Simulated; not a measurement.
**What DFT gives for Al₂ZnSe₄**

```
CELL_PARAMETERS angstrom
0.00000 5.45347 0.00000
5.45347 0.00000 0.00000
2.72674 2.72674 -5.40095
ATOMIC_POSITIONS crystal
Zn 0.00000 0.00000 0.00000
Al 0.75000 0.25000 0.50000
Se 0.38000 0.39000 0.74000
Se 0.61000 0.12000 0.26000
Se 0.88000 0.87000 0.74000
Se 0.13000 0.62000 0.26000
Al 0.50000 0.50000 0.00000
```

The numbers come from plane-wave PAW DFT: PBE, no spin polarisation, 420 eV, 5×5×5 Γ-centred k points, fermi-dirac occupations (width 0.1 eV). Nothing was relaxed.

Task: What does the stress say?

Result: The pressure is 6.1 GPa (compression positive), so with the atoms held at these fractions the cell would first expand.

Task: Describe some of the short contacts.

Result: Zn–Se at 2.42 Å: least valence density 0.45 e/Å³ and ELF 0.36 there. Se–Al at 2.35 Å is left out, since its least density falls inside a PAW sphere. Both are smooth PAW fields, read partly inside the augmentation spheres.

Task: Which atom feels the largest force, and which way?

Result: The largest is on Se3 (and as large on other atoms): 0.62 eV/Å, components (0.30, -0.42, 0.34). It makes 117° with the line to a nearest neighbour, Al7 at 2.35 Å.

Task: What is the band gap?

Result: The gap is 2.55 eV, direct at the points sampled. A semilocal functional usually gives too small a gap.

Origin: a database entry at a rescaled volume.

Cost: the run behind this (7 atoms in its input) took 1.9 min of wall time on one thread (processor not recorded). The program was a development build.
